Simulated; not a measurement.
# EuS (Fm-3m): a series of runs

The runs below take EuS through single point, relaxation of cell and atoms, with PBE, LDA, HSE03.

Program: an electronic-structure code. These are calculated values, not measurements. Logs are shortened: lines on timing, memory, paths and dates and some standing lists are left out, and cuts for length are marked.

**The experiment to reproduce.**

From “Crystal-field mediated electronic transitions of EuS up to 35 GPa”, 2022, pmc:8786971, for a powder of EuS at 300 K: band gap 1.72 eV (optical).

The results are compared with them further down.

## (1) Starting point

Symmetry: Fm-3m, No. 225, cubic system. The conventional cell has a = 5.957 Å, b = 5.957 Å, c = 5.957 Å, α = 90.00°, β = 90.00°, γ = 90.00°. Eu (site symmetry m-3m) has 6 S at 2.98 Å as nearest neighbours. Around S (site symmetry m-3m) lie 6 Eu at 2.98 Å.

## (2) Single point, PBE, collinear spin, ferromagnetic start

Input file input.yaml:

```yaml
crystal:
  lattice:
    - [0.0, 2.9785, 2.9785]
    - [2.9785, 0.0, 2.9785]
    - [2.9785, 2.9785, 0.0]
  atoms:
    - { symbol: Eu, position: [0.0, 0.0, 0.0], spin: 7.0 }
    - { symbol: S, position: [0.5, 0.5, 0.5] }
hamiltonian:
  xc: pbe
  pseudopotentials: { kind: paw }
magnetization:
  spin_polarized: true
kpoints:
  mp_grid: { grid: [8, 8, 8] }
scf:
  occupations: { method: gaussian, width: 0.011 }
output:
  forces: true
  stress: true
  eigenvalues: true
```

Potentials or basis: built-in PAW.

Started as:

```
dft run input.yaml --threads 2 --pin off --max-ram 5632MiB --backend cpu --events-out ev --progress --plain --runs-dir out
```

Standard output:

```text
Warning: RAYON_NUM_THREADS=2 ignored (pool sized by the plan → 2); use --threads N
Engine: dft, aarch64-unknown-linux-gnu
Pseudopotentials: kind: paw
Pseudopotential: Eu, paw, valence charge 17, recommended cutoff 420 eV (normal), Eu.paw
Pseudopotential: S, paw, valence charge 6, recommended cutoff 420 eV (normal), S.paw
Functional definition: PBE
  parameter kappa = 0.804
  parameter beta = 0.06672455060314922
  exchange = pbe_x(kappa = kappa, mu = beta*pi^2/3)
  correlation = pbe_c(beta = beta)
Crystal: 2 atoms, lattice volume = 52.847 Å³
Basis set: ecut = 420 eV, 1037 PW (Γ), exchange–correlation on 60×60×60 points (8 copies of the dense FFT grid, shifted against one another)
Bands: 19, of which v1, the nominal top of the filled ones, is band 12 counted from 1 (11 counted from 0)
Symmetry: 48 space group operations
Space group: Fm-3m (ITA 225), of the structure as read, at distance tolerance 3.8e-5 Å
Magnetic group: BNS 225.116 (UNI 1618), of the structure as read, at distance tolerance 3.8e-5 Å
k-points: 29 of 512
Non-local potential: Eu, projectors of the file, l = 0: 3, l = 1: 2, l = 2: 2, l = 3: 3
Non-local potential: S, projectors of the file, l = 0: 2, l = 1: 2, l = 2: 2
PAW form: soft (Blöchl's): semilocal exchange-correlation on the pseudo side does not see the compensation charge
PAW one-centre angular grid: Eu, 590 points (default); XC on 64 Gauss nodes
PAW one-centre angular grid: S, 110 points (default); XC on 64 Gauss nodes
Initial density: superposition of atomic densities (chi_scale 0.1, normalization cell)
Starting moments: Σ|m| = 7 μB on 1 of 2 sites
Initial wavefunctions: pseudopotential atomic-orbital guess
Functional: x = pbe(κ = 0.804, μ = 0.2195149727645171), c = pbe(β = 0.06672455060314922)
SCF iter   1: F=—  HF=-9672.006970 eV  |F-HF|=—  |Δ(HF+E_count)|=         —  Δρ=3.99e-2 (↑3.99e-2 ↓2.35e-2)  dr2=9.87e-1  dr2_m=3.62e-1  M=6.867 μB ∫|m|=6.957 μB  β_m=0.30  ethr=3.10e-3  ⟨swp⟩=6.1  Hψ=5256  notcnv=0
Mixer restart at iter 1: flushing history
preconditioner: auto → Kerker (q_TF=auto, 2.375 Å⁻¹)  [metal: Δε(μ)=0.007 eV  Ē_g=12.050 eV  σ=0.011 eV  W_gap=0.32  n_scr=14 (ndim 8)  ℏωp=23.4 eV  f_vac=0.000  D(μ)=3.83/eV (n_scr^D=50)]
spin=Collinear: Kerker preconditioning applied to the charge; magnetization (m = ρ↑ − ρ↓) channel mixes plain (no charge-response kernel on spin).
SCF iter   2: F=—  HF=-9672.207533 eV  |F-HF|=—  |Δ(HF+E_count)|=   2.01e-1  Δρ=2.68e-2 (↑2.68e-2 ↓1.68e-2)  dr2=5.02e-1  dr2_m=1.66e-1  M=6.871 μB ∫|m|=6.967 μB  β_m=0.55  ethr=3.10e-3  ⟨swp⟩=2.3  Hψ=2086  notcnv=0  defer=58
SCF iter   3: F=—  HF=-9672.630063 eV  |F-HF|=—  |Δ(HF+E_count)|=   4.23e-1  Δρ=1.48e-2 (↑1.48e-2 ↓4.54e-3)  dr2=1.25e-1  dr2_m=2.99e-2  M=6.894 μB ∫|m|=7.019 μB  β_m=0.65  ethr=2.18e-3  ⟨swp⟩=2.9  Hψ=2089  notcnv=0  defer=67
SCF iter   4: F=—  HF=-9672.828302 eV  |F-HF|=—  |Δ(HF+E_count)|=         —  Δρ=6.50e-3 (↑6.50e-3 ↓2.63e-3)  dr2=4.92e-2  dr2_m=3.23e-3  M=6.965 μB ∫|m|=7.092 μB  β_m=0.65  ethr=5.42e-4  ⟨swp⟩=3.0  Hψ=2633  notcnv=0  defer=69
Mixer restart at iter 4: flushing history
SCF iter   5: F=—  HF=-9672.869212 eV  |F-HF|=—  |Δ(HF+E_count)|=   4.09e-2  Δρ=3.96e-3 (↑3.96e-3 ↓1.77e-3)  dr2=2.41e-2  dr2_m=9.54e-4  M=6.971 μB ∫|m|=7.101 μB  β_m=0.77  ethr=2.14e-4  ⟨swp⟩=3.0  Hψ=1950  notcnv=0  defer=70
SCF iter   6: F=—  HF=-9672.891729 eV  |F-HF|=—  |Δ(HF+E_count)|=   2.25e-2  Δρ=1.33e-3 (↑1.33e-3 ↓7.18e-4)  dr2=3.09e-3  dr2_m=1.53e-4  M=6.988 μB ∫|m|=7.120 μB  β_m=0.80  ethr=1.05e-4  ⟨swp⟩=3.5  Hψ=2714  notcnv=0  defer=74
SCF iter   7: F=—  HF=-9672.891572 eV  |F-HF|=—  |Δ(HF+E_count)|=   1.57e-4  Δρ=1.48e-3 (↑1.48e-3 ↓4.74e-4)  dr2=1.22e-3  dr2_m=2.00e-4  M=6.988 μB ∫|m|=7.120 μB  β_m=0.80  ethr=1.34e-5  ⟨swp⟩=3.5  Hψ=2548  notcnv=0  defer=74
SCF iter   8: F=—  HF=-9672.892431 eV  |F-HF|=—  |Δ(HF+E_count)|=   8.58e-4  Δρ=5.25e-4 (↑5.25e-4 ↓2.44e-4)  dr2=1.84e-4  dr2_m=2.70e-5  M=6.988 μB ∫|m|=7.121 μB  β_m=0.90  ethr=5.30e-6  ⟨swp⟩=3.1  Hψ=2140  notcnv=0  defer=74
SCF iter   9: F=—  HF=-9672.892613 eV  |F-HF|=—  |Δ(HF+E_count)|=   1.83e-4  Δρ=2.09e-4 (↑2.09e-4 ↓6.85e-5)  dr2=2.33e-5  dr2_m=4.28e-6  M=6.988 μB ∫|m|=7.121 μB  β_m=0.95  ethr=8.00e-7  ⟨swp⟩=2.7  Hψ=2190  notcnv=0  defer=74
SCF iter  10: F=—  HF=-9672.889339 eV  |F-HF|=—  |Δ(HF+E_count)|=   3.27e-3  Δρ=5.75e-5 (↑5.75e-5 ↓1.40e-5)  dr2=1.46e-6  dr2_m=3.74e-7  M=6.988 μB ∫|m|=7.121 μB  β_m=0.97  ethr=1.01e-7  ⟨swp⟩=2.0  Hψ=2023  notcnv=0  defer=74
SCF iter  11: F=—  HF=-9672.889341 eV  |F-HF|=—  |Δ(HF+E_count)|=   2.05e-6  Δρ=4.71e-6 (↑4.71e-6 ↓2.07e-6)  dr2=1.47e-8  dr2_m=2.88e-9  M=6.988 μB ∫|m|=7.121 μB  β_m=0.95  ethr=6.36e-9  ⟨swp⟩=2.0  Hψ=1884  notcnv=0  defer=74
SCF iter  12: F=-9672.889341 eV  HF=-9672.889341 eV  |F-HF|=1.46e-9  |Δ(HF+E_count)|=   2.90e-8  Δρ=2.91e-6 (↑2.91e-6 ↓6.24e-7)  dr2=4.07e-9  dr2_m=9.92e-10  M=6.988 μB ∫|m|=7.121 μB  ethr=6.37e-11  ⟨swp⟩=5.8  Hψ=4574  notcnv=0
SCF 1 converged in 12 iterations: F = -9672.889341 eV  dr2 = 4.07e-9
SCF converged after 12 iterations
Magnetization: 6.9883 μB (14.9941 up, 8.0059 down)
Absolute magnetization: 7.1211 μB (∫|ρ↑−ρ↓|, with the PAW one-centre terms)
Spin contamination: 0.0109 ħ² per cell (⟨S²⟩ above its minimum at these occupations)
Per-site moments (μB) at R_I (Å): [(6.76276927662864, 1.22863125), (-0.059852838451419366, 1.22863125)]
Free energy (F): -9672.889341 eV
Harris-Foulkes:  -9672.889341 eV  (|F-HF|=1.46e-9)
Internal energy: -9672.889283 eV  (E = F + TS)
E sigma→0 (E₀):  -9672.889312 eV
Entropy (-TS):   -0.000058 eV (-0.029 meV/atom)
Fermi energy:    10.290578 eV
--- Per-component energies (eV) ---
  E_band       = -7.566643
  E_kinetic    = 460.186045
  E_local      = -2149.956096  (includes V_loc(G=0)·N_el)
  E_nonlocal   = 499.468264
  E_hartree    = 850.459057
  E_xc         = -276.232687
  E_vxc        = -292.758482  (∫ρ·V_xc dr)
  E_paw        = -6987.169184  (= ΣΔE_a)
  E_vpaw       = -225.421209  (= ΣTr[D̂ρ^β])
  E_aug_tail   = 0.000002  (compensation charges beyond the density's cutoff)
  E_ewald      = -2069.644683
  E_smearing   = -0.000058  (= −TS)
  E_closure    = -0.000000  (closes the sum)
  Σ components = -9672.889341   (vs F -9672.889341, Δ=0.00e0)
--- Forces (eV/Å), atoms counted from 1 ---
  atom   1  Eu    -0.00000000    -0.00000000    -0.00000000
  atom   2  S      0.00000000     0.00000000    -0.00000000
  max |Σ_I F_I| component: 2.60e-30 eV/Å
--- Stress (GPa, compression-positive) ---
       -2.471825       0.000000       0.000000
        0.000000      -2.471825       0.000000
        0.000000       0.000000      -2.471825
  P = ⅓ Tr σ = -2.4718 GPa (-24.718 kbar)
--- Band table (eV; the first three rows and the last of 58) ---
  k-point 0 ↑: bands = ["-31.1199", "-9.8244", "-9.8244", "-9.8244", "-3.1219", "7.5785", "7.5785", "7.5785", "9.9191", "10.0769", "10.0769", "10.0769", "10.3937", "10.3937", "10.3937", "11.1717", "11.4356", "11.4356", "11.4357"]
  k-point 1 ↑: bands = ["-31.1180", "-9.8760", "-9.8281", "-9.8281", "-3.0036", "7.0310", "7.3784", "7.3784", "9.9113", "10.0469", "10.0469", "10.0776", "10.2187", "10.2586", "10.2586", "11.4706", "11.7291", "11.7291", "12.0573"]
  k-point 2 ↑: bands = ["-31.1134", "-9.9956", "-9.8368", "-9.8368", "-2.7133", "6.0460", "6.9661", "6.9661", "9.8985", "9.9952", "9.9952", "10.0792", "10.1024", "10.1161", "10.1161", "11.8156", "12.4523", "12.4523", "13.4355"]
  k-point 28 ↓: bands = ["-28.0224", "-7.7253", "-7.7253", "-7.6893", "-2.5371", "6.3937", "6.8056", "6.8056", "12.5796", "12.5796", "14.4639", "14.5672", "14.6072", "14.6072", "14.7591", "15.0017", "15.0017", "15.0268", "15.3971"]
```

Run time: 2.9 s. Hardware: 2 threads of Arm Neoverse V2, shared host; peak memory 0.37 GiB.

What came out:

```yaml
Free_energy: -9672.8893 eV
Pressure: -2.5 GPa
Band_gap_on_the_k_mesh: none (metal or under the smearing width)
Net_moment: 6.99 μB per cell
Absolute_moment: 7.12 μB per cell
Site_moments: Eu +6.76; S -0.06 μB
```

Caveat: spin-orbit coupling is left out, which moves the levels of the heavy elements; a cell with one magnetic atom can't hold antiferromagnetic order, which such compounds often take; without U or exact exchange the f levels are misplaced, which can close gaps and shift moments and volumes.

(Continued in part 2 of 2.)
